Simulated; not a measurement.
The geometry is COD entry 9011660, unchecked; take it as a test cell. Its inner coordinates are ideal values, not refined ones.

An input for BN: DFT, PBE, all-electron LAPW, scalar-relativistic.

```yaml
crystal:
  lattice:
    - [2.5359998164, 0.0, 0.0]
    - [-1.2679999082, 2.196240265, 0.0]
    - [0.0, 0.0, 4.199]
  atoms:
    - { symbol: B, position: [0.6666666667, 0.3333333333, 0.0] }
    - { symbol: B, position: [0.3333333333, 0.6666666667, 0.5] }
    - { symbol: "N", position: [0.6666666667, 0.3333333333, 0.375] }
    - { symbol: "N", position: [0.3333333333, 0.6666666667, 0.875] }
kpoints:
  mp_grid: { grid: [11, 11, 6] }
  band_path:
    path:
      - [0.0, 0.0, 0.0]
      - [0.5, 0.0, 0.0]
      - [0.3333333333, 0.3333333333, 0.0]
      - [0.0, 0.0, 0.0]
      - [0.0, 0.0, 0.5]
      - [0.5, 0.0, 0.5]
      - [0.3333333333, 0.3333333333, 0.5]
      - [0.0, 0.0, 0.5]
      - [0.5, 0.0, 0.5]
    npoints: 8
scf:
  occupations: { method: fermi_dirac, width: 0.02 }
hamiltonian:
  xc: pbe
  pseudopotentials: { kind: all_electron, lapw: { basis_error: 0.001 } }
output:
  forces: true
  stress: true
  eigenvalues: true
  populations: true
  dos: { projected: true, de: 0.2, e_range: [-14, 8] }
```

Set-up and iterations as logged by the program (the results part is left out, to be predicted):

```
B: projections on atomic orbitals take those of the free atom 1s2 2s2 2p1, of charge +0.00 (hamiltonian.pseudopotentials.projection_atoms)
N: projections on atomic orbitals take those of the free atom 1s2 2s2 2p3, of charge +0.00 (hamiltonian.pseudopotentials.projection_atoms)
LAPW: plane waves up to 10.922 Å⁻¹, error target 1.0e-3 eV per atom; small_component_spin mean_spin; B in spheres of 0.732 Å, 5 of its electrons in bands, Dirac shells []; N in spheres of 0.823 Å, 7 of its electrons in bands, Dirac shells []
Engine: dft
Pseudopotentials: kind: all_electron
Pseudopotential: B, LAPW, valence charge 5, Koelling and Harmon's equation, gaussian nucleus
Pseudopotential: N, LAPW, valence charge 7, Koelling and Harmon's equation, gaussian nucleus
Functional definition: PBE
  parameter kappa = 0.804
  parameter beta = 0.06672455060314922
  exchange = pbe_x(kappa = kappa, mu = beta*pi^2/3)
  correlation = pbe_c(beta = beta)
Crystal: 4 atoms, lattice volume = 23.387 Å³
Basis set: ecut = 454.4729232037784 eV, 549 PW (Γ), exchange–correlation at level 2
Bands: 16, of which v1, the nominal top of the filled ones, is band 12 counted from 1 (11 counted from 0)
Symmetry: 12 space group operations
Space group: P63mc (ITA 186), of the structure as read, at distance tolerance 2.9e-5 Å
k-points: 64 of 726 (time reversal used)
Non-local potential: B, projectors of the file, none
Non-local potential: N, projectors of the file, none
Initial density: superposition of atomic densities (chi_scale 0.1, normalization cell, long waves kept (reshape's long-wave potential 0.00 eV rms))
Initial wavefunctions: plane waves of lowest kinetic energy (no species holds an atomic orbital)
Functional: x = pbe(κ = 0.804, μ = 0.2195149727645171), c = pbe(β = 0.06672455060314922)
iter 1 solved again at ethr=1.85e-2 eV; its pass at ethr=1.00e-1 eV (dr2=4.43e0 eV) is discarded
SCF iter   1: F=—  HF=-4339.210909 eV  |F-HF|=—  |Δ(HF+E_count)|=         —  Δρ=1.55e-1  dr2=4.43e0  ethr=1.85e-2  ⟨swp⟩=2.0  Hψ=7796  notcnv=0
iter 2 solved again at ethr=1.78e-3 eV; its pass at ethr=1.84e-2 eV (dr2=4.28e-1 eV) is discarded
SCF iter   2: F=—  HF=-4337.459689 eV  |F-HF|=—  |Δ(HF+E_count)|=    1.75e0  Δρ=5.29e-2  dr2=4.28e-1  ethr=1.78e-3  ⟨swp⟩=2.0  Hψ=5518  notcnv=0
SCF iter   3: F=—  HF=-4337.309038 eV  |F-HF|=—  |Δ(HF+E_count)|=   1.51e-1  Δρ=2.41e-2  dr2=9.38e-2  ethr=1.78e-3  ⟨swp⟩=2.8  Hψ=2953  notcnv=0
SCF iter   4: F=—  HF=-4337.299627 eV  |F-HF|=—  |Δ(HF+E_count)|=         —  Δρ=9.21e-3  dr2=1.41e-2  ethr=3.91e-4  ⟨swp⟩=2.0  Hψ=2794  notcnv=0
the basis was enlarged: its passes take 90.8 KiB over the memory plan, 1 of 1 planned eigensolver slots
SCF iter   5: F=—  HF=-4337.298381 eV  |F-HF|=—  |Δ(HF+E_count)|=   1.25e-3  Δρ=1.70e-3  dr2=5.15e-4  ethr=5.90e-5  ⟨swp⟩=2.8  Hψ=3003  notcnv=0
SCF iter   6: F=—  HF=-4337.298363 eV  |F-HF|=—  |Δ(HF+E_count)|=   1.78e-5  Δρ=1.52e-4  dr2=4.33e-6  ethr=2.15e-6  ⟨swp⟩=2.7  Hψ=2830  notcnv=0
SCF iter   7: F=-4337.298364 eV  HF=-4337.298364 eV  |F-HF|=5.78e-10  |Δ(HF+E_count)|=   7.28e-7  Δρ=6.88e-6  dr2=7.01e-9  ethr=1.81e-8  ⟨swp⟩=3.0  Hψ=2900  notcnv=0
```

(1) What pressure will this run report?

(2) How large will the largest force be?

(3) Is there a band gap?

## Answers

(1) 7.99 GPa (positive in compression).

(2) 0.055 eV/Å.

(3) 5.21 eV, indirect from Γ to K (0.333, 0.333, 0).

The run behind this (4 atoms in its input) took 31 s of wall time on one thread (processor not recorded). The program was a development build.
